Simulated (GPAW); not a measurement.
# AlAs (F-43m) in GPAW: a series of runs

One crystal, AlAs, is run at these levels: PBE, PBEsol+D3(BJ), optB88-vdW, TASK; tasks: dielectric tensor, equation of state, band structure.

Everything below comes from runs of GPAW 26.7.0. Logs are shortened: lines on timing, memory, paths and dates and some standing lists are left out, and cuts for length are marked. The log counts tension as positive stress, the text compression.

**The experiment to reproduce.**

From a printed reference work, textbook, for a bulk crystal of AlAs: high-frequency dielectric constant 8.16.

The runs below are set against these values where they give the same quantity.

## 1. The crystal as given

The structure is cubic, space group F-43m (No. 216). Conventional cell: a = 5.661 Å, b = 5.661 Å, c = 5.661 Å, α = 90.00°, β = 90.00°, γ = 90.00°. As (site symmetry -43m) has 4 Al at 2.45 Å as nearest neighbours. Around Al (site symmetry -43m) lie 4 As at 2.45 Å.

## 2. Dielectric tensor, PBE

The input, run.py:

```python
import numpy as np
from ase import Atoms
from ase.dft.bandgap import bandgap
from ase.io import write
from gpaw import GPAW, PW
from gpaw.response.df import DielectricFunction

atoms = Atoms(['As', 'Al'],
              cell=[[0.0, 2.8304, 2.8304],
                    [2.8304, 0.0, 2.8304],
                    [2.8304, 2.8304, 0.0]],
              scaled_positions=[[0.75, 0.75, 0.75],
                                [0.0, 0.0, 0.0]],
              pbc=True)

calc = GPAW(mode=PW(450),
            xc='PBE',
            kpts={'size': (7, 7, 7), 'gamma': True},
            occupations={'name': 'fermi-dirac', 'width': 0.001},
            nbands=11,
            convergence={'density': 1e-06},
            maxiter=150,
            txt='gpaw.txt')
atoms.calc = calc
energy = atoms.get_potential_energy()
calc.write('gs.gpw')
write('result.traj', atoms)
print(f'Energy: {energy:.6f} eV')
print('Fermi level:', round(calc.get_fermi_level(), 4), 'eV')
print(f'Gap: {bandgap(calc)[0]:.4f} eV, direct: {bandgap(calc, direct=True)[0]:.4f} eV')

for size in [(14, 14, 14), (20, 20, 20)]:
    name = 'x'.join(str(n) for n in size)
    dense = calc.fixed_density(kpts={'size': size, 'gamma': True},
                               nbands=30, convergence={'bands': 24, 'eigenstates': 1e-7},
                               update_fermi_level=True, txt=f'dense-{name}.txt')
    dense.write(f'{name}.gpw', mode='all')
    df = DielectricFunction(f'{name}.gpw', frequencies=np.array([0.0]), hilbert=False, eta=0.001,
                            ecut=80, nbands=24, intraband=False, txt=f'df-{name}.txt')
    for xc in ['RPA', 'Bootstrap', 'ALDA']:
        for direction in ['x', 'y', 'z', [0, 1, 1], [1, 0, 1], [1, 1, 0]]:
            e0, e = df.get_macroscopic_dielectric_constant(xc=xc, direction=direction)
            print(f'{name} {xc} {direction}: {e0:.4f} without, {e:.4f} with local fields')
```

Potentials or basis: GPAW PAW data sets (gpaw-data 1.2.1), pw.

Run with:

```sh
OMP_NUM_THREADS=1 python run.py
```

gpaw.txt:

```text
__  _  _
 | _ |_)|_||  |
 |__||  | ||/\| - 26.7.0

Input parameters:
  mode=PW(ecut=450.00000000000006),
  convergence={'density': 1e-06},
  kpts=MonkhorstPack(size=(7, 7, 7), gamma=True),
  maxiter=150,
  nbands=11,
  occupations=Occupations(name='fermi-dirac', width=0.001),
  xc=XC(name='PBE')

Diagonalizing LCAO Hamiltonian
Converting LCAO to pw mode

                    As

       Al

Atoms  # Å, Bohr magnetons
|   | symbol |        x |        y |        z |    initial magnetic moments |
|---|--------|----------|----------|----------|-----------------------------|
| 0 |     As | 4.245600 | 4.245600 | 4.245600 | ( 0.0000,  0.0000,  0.0000) |
| 1 |     Al | 0.000000 | 0.000000 | 0.000000 | ( 0.0000,  0.0000,  0.0000) |

Unit cell  # Å
| periodic |        x |        y |        z |  lengths |    angles |
|----------|----------|----------|----------|----------|-----------|
|      yes | 0.000000 | 2.830400 | 2.830400 | 4.002790 | 60.000000 |
|      yes | 2.830400 | 0.000000 | 2.830400 | 4.002790 | 60.000000 |
|      yes | 2.830400 | 2.830400 | 0.000000 | 4.002790 | 60.000000 |

Number of symmetries: 24
Symmetry operations  # r_c * U_cc + t_c -> r_c
|    | kind |            matrix            |
|----|------|------------------------------|
|  0 |  E   |  1, 0, 0,  0, 1, 0,  0, 0, 1 |
|  1 |  σ   |  1, 0, 0,  0, 0, 1,  0, 1, 0 |
|  2 |  σ   |  1, 0,-1,  0, 1,-1,  0, 0,-1 |
|  3 |  C3  |  1, 0,-1,  0, 0,-1,  0, 1,-1 |
|  4 |  C3  |  1,-1, 0,  0,-1, 1,  0,-1, 0 |
|  5 |  σ   |  1,-1, 0,  0,-1, 0,  0,-1, 1 |
|  6 |  σ   |  0, 1, 0,  1, 0, 0,  0, 0, 1 |
|  7 |  C3  |  0, 1, 0,  0, 0, 1,  1, 0, 0 |
|  8 |  C2  |  0, 1,-1,  1, 0,-1,  0, 0,-1 |
|  9 |  S4  |  0, 1,-1,  0, 0,-1,  1, 0,-1 |
| 10 |  C3  |  0, 0, 1,  1, 0, 0,  0, 1, 0 |
| 11 |  σ   |  0, 0, 1,  0, 1, 0,  1, 0, 0 |
| 12 |  S4  |  0, 0,-1,  1, 0,-1,  0, 1,-1 |
| 13 |  C3  |  0, 0,-1,  0, 1,-1,  1, 0,-1 |
| 14 |  S4  |  0,-1, 1,  1,-1, 0,  0,-1, 0 |
| 15 |  C2  |  0,-1, 1,  0,-1, 0,  1,-1, 0 |
| 16 |  C3  |  0,-1, 0,  1,-1, 0,  0,-1, 1 |
| 17 |  S4  |  0,-1, 0,  0,-1, 1,  1,-1, 0 |
| 18 |  S4  | -1, 1, 0, -1, 0, 1, -1, 0, 0 |
| 19 |  C3  | -1, 1, 0, -1, 0, 0, -1, 0, 1 |
| 20 |  C3  | -1, 0, 1, -1, 1, 0, -1, 0, 0 |
| 21 |  S4  | -1, 0, 1, -1, 0, 0, -1, 1, 0 |
| 22 |  σ   | -1, 0, 0, -1, 1, 0, -1, 0, 1 |
| 23 |  C2  | -1, 0, 0, -1, 0, 1, -1, 1, 0 |

BZ-sampling:
  Number of BZ points: 343
  Number of IBZ points: 20

  Monkhorst-Pack size: [7, 7, 7]
  Monkhorst-Pack shift: [0, 0, 0]

K-points  # in reciprocal-cell coordinates
|     |                                coordinates |     weight |
|-----|--------------------------------------------|------------|
|   0 | (  0.00000000,   0.00000000,   0.00000000) | 0.00291545 |
|   1 | (  0.14285714,   0.14285714,   0.00000000) | 0.01749271 |
|   2 | (  0.14285714,   0.14285714,   0.14285714) | 0.02332362 |
|   3 | (  0.28571429,   0.14285714,   0.14285714) | 0.03498542 |
|   4 | (  0.28571429,   0.28571429,   0.00000000) | 0.01749271 |
|   5 | (  0.28571429,   0.28571429,   0.14285714) | 0.06997085 |
|   6 | (  0.28571429,   0.28571429,   0.28571429) | 0.02332362 |
|   7 | (  0.42857143,  -0.28571429,  -0.28571429) | 0.03498542 |
|   8 | (  0.42857143,   0.28571429,  -0.42857143) | 0.13994169 |
|   9 | (  0.42857143,   0.28571429,  -0.28571429) | 0.06997085 |
| ... |                                            |            |
|  19 | (  0.42857143,   0.42857143,   0.42857143) | 0.02332362 |

Plane wave coefficients: 998
Cutoff: 450.00000000000006 eV

Spin-components: 1 (collinear spins)
Bands:           11
Projectors:      10
Spin-degeneracy: 2
Datatype:        complex128

Parallelization:
  kpt:    1
  domain: 1
  band:   1

Density:
  Valence electrons: 8.0
  Components: 1
  Grid points: [20 20 20]
  Charge: 0.0  # |e|

Potential:
  Grid points: [20 20 20]

species:
  As:
    name:    Arsenic
    Z:       33.0
    valence: 5
    core:    28
    charge:  0.0  # [|e|]
    compensation charges:
      type: gauss
      rc: 0.33  # [Å]
      lmax: 2
    cutoffs:
      filter: 1.87  # [Å]
      core: 2.96  # [Å]
    projectors
    | kind |    occ | energy [eV] | rcut [Å] |
    |------|--------|-------------|----------|
    |   4s |  2.000 |     -14.487 |    1.058 |
    |   4p |  3.000 |      -5.196 |    1.058 |
    |    s |        |      12.725 |    1.058 |
    |    p |        |      22.016 |    1.058 |
    |    d |        |       0.000 |    1.058 |

    Using partial waves for As as LCAO basis

  Al:
    name:    Aluminium
    Z:       13.0
    valence: 3
    core:    10
    charge:  0.0  # [|e|]
    compensation charges:
      type: gauss
      rc: 0.34  # [Å]
      lmax: 2
    cutoffs:
      filter: 1.91  # [Å]
      core: 2.36  # [Å]
    projectors
    | kind |    occ | energy [eV] | rcut [Å] |
    |------|--------|-------------|----------|
    |   3s |  2.000 |      -7.753 |    1.085 |
    |   3p |  1.000 |      -2.712 |    1.085 |
    |    s |        |      19.459 |    1.085 |
    |    p |        |      24.499 |    1.085 |
    |    d |        |       0.000 |    1.085 |

    Using partial waves for Al as LCAO basis

Reference energy: -68106.396865  # eV

eigensolver:
  PPCG
  Converge bands: occupied
  niter=2

density mixing:
  MSR1-Mixer
  Pratt-step length: 0.05
  Maximum mixing coefficient: 0.75
  Old densities: 10
  SVD Regularization: 0.005
  Good broyden scale: 1.0
  Trust region scale: 1.0
  Backstep threshold: 4.0
  History deletion threshold: 6.0
  Fourier metric: weight=20.0, sigma=0.015

occupation numbers:
  Fermi-Dirac:
    width: 0.0010  # eV

poisson solver:
  ecut: 3600.0000000000005  # eV

xc functional:
  name: PBE with 2 nearest neighbor stencil

convergence criteria:
- Maximum integral of absolute [dens]ity change: 1e-06 electrons / valence electron
- Maximum [total energy] change in last 3 cyles: 0.0005 eV / valence electron
- Maximum integral of absolute [eigenst]ate change: 4e-08 eV^2 / valence electron
maximum number of iterations: 150

SCF iterations
|iter     | |      energy | eigst |  dens |
|---------|-|-------------|-------|-------|
|iter:   1| |   -9.474524 | -0.44 |       |
|iter:   2| |   -9.450239 | -2.66 | -0.83 |
|iter:   3| |   -9.346703 | -2.06 | -0.86 |
|iter:   4| |   -9.347781 | -3.49 | -1.46 |
|iter:   5| |   -9.347944c| -4.57 | -2.02 |
|iter:   6| |   -9.347955c| -6.14 | -2.83 |
|iter:   7| |   -9.347955c| -7.69c| -3.76 |
|iter:   8| |   -9.347956c| -8.56c| -4.18 |
|iter:   9| |   -9.347956c| -9.16c| -5.27 |
|iter:  10| |   -9.347956c| -9.48c| -5.72 |
|iter:  11| |   -9.347956c|-10.69c| -6.84c|

Converged in 11 steps
Energy contributions relative to reference atoms: (reference = -68106.396865)

Energy contributions:
  Kinetic:          19.520170
  Coulomb:         -17.294792
  Zero:             -0.014685
  External:          0.000000
  Xc:              -11.558649
  Entropy:          -0.000000
  Spinorbit:         0.000000
  ----------------------------
  Free energy:      -9.347956
  Extrapolated:     -9.347956

dipole moment: (-6.361132, -6.361132, -6.361132)  # |e|*Ang

Fermi level: 5.092
Eigenvalues  # (at kpt = [0.000, 0.000, 0.000])
| band index |      eig [eV] | occ [0-2] |
|------------|---------------|-----------|
|          0 |        -7.550 |     2.000 |
|          1 |         4.311 |     2.000 |
|          2 |         4.311 |     2.000 |
|          3 |         4.311 |     2.000 |
|          4 |         6.375 |     0.000 |
|          5 |         8.603 |     0.000 |
|          6 |         8.603 |     0.000 |
|          7 |         8.603 |     0.000 |
|          8 |        13.222 |     0.000 |
|          9 |        13.347 |     0.000 |
|         10 |        13.347 |     0.000 |

Gap: 1.542 eV
Transition (v -> c):
  (s=0, k=0, n=3, [0.00, 0.00, 0.00]) -> (s=0, k=16, n=4, [0.43, 0.43, 0.00])
Direct/indirect transitions are different
Direct gap: 2.064 eV
Transition at: (s=0, k=0, n=3, [0.00, 0.00, 0.00])
# Writing to gs.gpw (mode='')
```

Run time: 2.1 min. Hardware: 1 thread of Intel Xeon 6975P-C (Granite Rapids), shared host; peak memory 0.92 GiB.

Results:

| Property | Result |
| --- | --- |
| Free energy | -9.3480 eV |
| Band gap on the k mesh | 1.54 eV, indirect (least direct gap 2.06 eV) |
| Electronic dielectric tensor (diagonal) | 8.51 |

Electronic dielectric tensor:
```
8.51 0.00 0.00
0.00 8.51 0.00
0.00 0.00 8.51
```

Caveat: the long-wavelength limit can be off by a per cent or two.

## 3. Equation of state, PBEsol+D3(BJ)

The input, run.py:

```python
from ase.calculators.mixing import SumCalculator
from ase.eos import EquationOfState
from ase.io import Trajectory, read
from ase.units import GPa
from dftd3.ase import DFTD3
from gpaw import GPAW, PW, setup_paths

setup_paths.insert(0, '.')

atoms = read('POSCAR')

traj = Trajectory('eos.traj', 'w')
volumes, energies = [], []
for x in [0.94, 0.96, 0.98, 1.0, 1.02, 1.04, 1.06]:
    a = atoms.copy()
    a.set_cell(atoms.cell * x**(1 / 3), scale_atoms=True)
    calc = GPAW(mode=PW(600),
                xc='PBEsol',
                kpts={'size': (8, 8, 8), 'gamma': True},
                occupations={'name': 'fermi-dirac', 'width': 0.05},
                nbands=11,
                convergence={'density': 1e-05, 'energy': 1e-05},
                maxiter=150,
                txt=f'eos-{x:.2f}.txt')
    a.calc = SumCalculator([calc, DFTD3(method='pbesol', damping='d3bj')])
    energies.append(a.get_potential_energy())
    volumes.append(a.get_volume())
    p = -a.get_stress()[:3].mean() / GPa
    calc.write(f'eos-{x:.2f}.gpw')
    traj.write(a)
    print(f'{x:.2f} {volumes[-1]:10.4f} A^3 {energies[-1]:14.6f} eV {p:9.3f} GPa', flush=True)

v0, e0, B = EquationOfState(volumes, energies, eos='birchmurnaghan').fit()
print(f'V0 = {v0:.4f} A^3, E0 = {e0:.6f} eV, B0 = {B / GPa:.2f} GPa')
```

The input, POSCAR:

```
AlAs
1.0
    0.0000000000      2.8304000000      2.8304000000
    2.8304000000      0.0000000000      2.8304000000
    2.8304000000      2.8304000000      0.0000000000
As Al
1 1
Direct
    0.7500000000      0.7500000000      0.7500000000
    0.0000000000      0.0000000000      0.0000000000
```

Potentials or basis: PAW data sets generated in the run's folder for this functional, pw.

Run with:

```sh
gpaw-setup -f PBEsol Al As
OMP_NUM_THREADS=1 python run.py
```

Wall time 40 s (1 thread of AMD EPYC 9R14 (Zen 4), shared host); peak memory 0.2 GiB.

Results (log left out):

| Quantity | Value |
| --- | --- |
| Equilibrium volume | 22.33 Å³/atom |
| Bulk modulus | 77 GPa |
| Pressure derivative of the bulk modulus | 4.3 |

Energy against volume, from the lowest point:
```tsv
volume (Å³/atom)	energy (meV/atom)
21.314	11.94
21.768	3.44
22.221	0.00
22.675	1.10
23.128	6.29
23.582	15.14
24.035	27.30
```

## 4. Band structure, optB88-vdW, spin-orbit coupling, no magnetisation

The input, run.py:

```python
import numpy as np
from ase.dft.bandgap import bandgap
from ase.io import read, write
from gpaw import GPAW, PW
from gpaw.spinorbit import soc_eigenstates

atoms = read('AlAs.xyz')

calc = GPAW(mode=PW(600),
            xc={'name': 'optB88-vdW', 'backend': 'libvdwxc'},
            kpts={'size': (8, 8, 8), 'gamma': True},
            occupations={'name': 'fermi-dirac', 'width': 0.05},
            nbands=11,
            convergence={'density': 1e-05, 'energy': 1e-05},
            maxiter=150,
            legacy_gpaw=True,
            txt='gpaw.txt')
atoms.calc = calc
energy = atoms.get_potential_energy()
forces = atoms.get_forces()
calc.write('gs.gpw')
write('result.traj', atoms)
print(f'Energy: {energy:.6f} eV')
print('Forces (eV/A):')
print(forces.round(4))
print('Fermi level:', round(calc.get_fermi_level(), 4), 'eV')
print(f'Gap: {bandgap(calc)[0]:.4f} eV, direct: {bandgap(calc, direct=True)[0]:.4f} eV')

path = atoms.cell.bandpath('GXWKGLUWLK,UX', npoints=100, eps=1e-4)
bs_calc = calc.fixed_density(kpts=path, symmetry='off', nbands=21,
                             convergence={'bands': 'CBM+6.0', 'eigenstates': 1e-6}, txt='bands.txt')
bs = bs_calc.band_structure()
bs.write('bs.json')
print(f'Gap on the path: {bandgap(bs_calc)[0]:.4f} eV')

soc = soc_eigenstates(bs_calc, theta=90, phi=0)
np.savetxt('soc_bands.dat', soc.eigenvalues(), fmt='%.4f')
mesh = soc_eigenstates('gs.gpw', theta=90, phi=0)
np.savetxt('soc_mesh.dat', mesh.eigenvalues(), fmt='%.4f')
print('Fermi level with spin-orbit coupling:', round(mesh.fermi_level, 4), 'eV')
```

The input, AlAs.xyz:

```xyz
2
Lattice="0.0000000000 2.8304000000 2.8304000000 2.8304000000 0.0000000000 2.8304000000 2.8304000000 2.8304000000 0.0000000000" Properties=species:S:1:pos:R:3 pbc="T T T"
As     4.2456000000      4.2456000000      4.2456000000
Al     0.0000000000      0.0000000000      0.0000000000
```

Potentials or basis: GPAW PAW data sets (gpaw-data 1.2.1), pw.

Run with:

```sh
OMP_NUM_THREADS=1 python run.py
```

Run time: 19 s. Hardware: 1 thread of AMD EPYC 9R14 (Zen 4), shared host; peak memory 0.31 GiB.

It converged, with:

- Free energy: -40.1345 eV
- Band gap on the k mesh: 1.42 eV, indirect (least direct gap 2.01 eV)
- Band gap along the path: 1.42 eV, indirect (least direct gap 2.01 eV)

Levels at the corners of the path, in eV from the valence-band top:
| point | band 6 | band 7 | band 8 | band 9 | band 10 | band 11 |
| --- | --- | --- | --- | --- | --- | --- |
| Γ | 0.00 | 0.00 | 0.00 | 2.01 | 2.01 | 4.23 |
| X | -2.31 | -2.18 | -2.18 | 1.42 | 1.42 | 2.25 |
| W | -3.18 | -2.88 | -2.87 | 4.29 | 4.29 | 5.52 |
| K | -3.43 | -1.88 | -1.88 | 2.21 | 2.22 | 4.90 |
| Γ | 0.00 | 0.00 | 0.00 | 2.01 | 2.01 | 4.23 |
| L | -1.01 | -0.83 | -0.83 | 2.09 | 2.09 | 4.64 |
| U | -3.43 | -1.88 | -1.88 | 2.21 | 2.22 | 4.90 |
| W | -3.18 | -2.88 | -2.87 | 4.29 | 4.29 | 5.52 |
| L | -1.01 | -0.83 | -0.83 | 2.09 | 2.09 | 4.64 |
| K | -3.43 | -1.88 | -1.88 | 2.21 | 2.22 | 4.90 |
| U | -3.43 | -1.88 | -1.88 | 2.21 | 2.22 | 4.90 |
| X | -2.31 | -2.18 | -2.18 | 1.42 | 1.42 | 2.25 |

Caveat: spin-orbit coupling was added after a scalar SCF, so levels and gaps hold it while energy, forces, pressure and moments don't; this program's spin-orbit splittings come out too wide for heavy elements; the PAW data sets were made with another functional, which shifts forces and pressure a little.

(Continued in part 2 of 2.)
